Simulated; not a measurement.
**MgTe under changes of volume**

One of the cells (32.423 Å³/atom); the others are scaled copies at fixed shape and fractional positions:

```
Te Mg
1.0
     4.52000    0.00000    0.00000
    -2.26000    3.91443    0.00000
     0.00000    0.00000    7.33000
Te Mg
2 2
Direct
  0.66667 0.33333 0.88500
  0.33333 0.66667 0.38500
  0.66667 0.33333 0.50000
  0.33333 0.66667 0.00000
```

- Program: an electronic-structure code
- Functional: PBE
- Potentials or basis: all-electron LAPW, scalar-relativistic
- Cutoff: 210 eV (chosen from the basis error)
- Basis error allowed: 0.001 eV/atom
- k mesh: 7 × 7 × 4
- Occupations: fermi-dirac, width 0.05 eV
- Spin: no spin polarisation

| volume (Å³/atom) | energy over the lowest point (meV/atom) | pressure (GPa) | gap on the mesh (eV) | largest force (eV/Å) |
| --- | --- | --- | --- | --- |
| 30.477 | 61.56 | 5.4 | 2.85 | 0.270 |
| 31.126 | 41.82 | 4.3 | 2.75 | 0.257 |
| 31.774 | ? | ? | ? | ? |
| 32.423 | 14.82 | 2.4 | 2.56 | 0.234 |
| 33.071 | 6.78 | 1.6 | 2.47 | 0.223 |
| 33.720 | 1.94 | 0.8 | 2.38 | 0.212 |
| 34.368 | 0.00 | 0.1 | 2.29 | 0.202 |

Q: What does the run at 31.774 Å³/atom give?

A: Energy over the lowest point 26.38 meV/atom; pressure 3.3 GPa; gap on the mesh 2.65 eV; largest force 0.245 eV/Å.

Worked out: A Birch-Murnaghan fit of order 3 (a polynomial in V^(-2/3)) to the other rows has its minimum at 34.51 Å³/atom, just outside them, with B0 = V·E''(V) = 34 GPa and B' = 4.1 at fixed shape and positions, which overstates the stiffness. It gives 26.39 meV/atom at 31.774 Å³/atom, against the run's 26.38, and -dE/dV = 3.3 GPa, against 3.3. A straight line through the other rows of the gap, of slope -4.65 eV per unit of ln V (its deformation potential), gives 2.66 eV, against the run's 2.65.

Energies are extrapolated to zero smearing.

Caveats: spin-orbit coupling is left out, which moves the levels of the heavy elements; an odd mesh through Γ misses points on the zone boundary, where band edges often lie (some runs).

Run times: 7 timed runs behind this (PBE single point; inputs of 4 atoms) needed 22 to 23 s of wall time each (median 22 s), on 2 threads of Arm Neoverse V1. Launch command: `dft run input.yaml --threads 2 --pin off --max-ram 6144MiB --backend cpu --events-out ev --progress --plain --runs-dir out`. The hosts were shared with other jobs. The program was a development build.
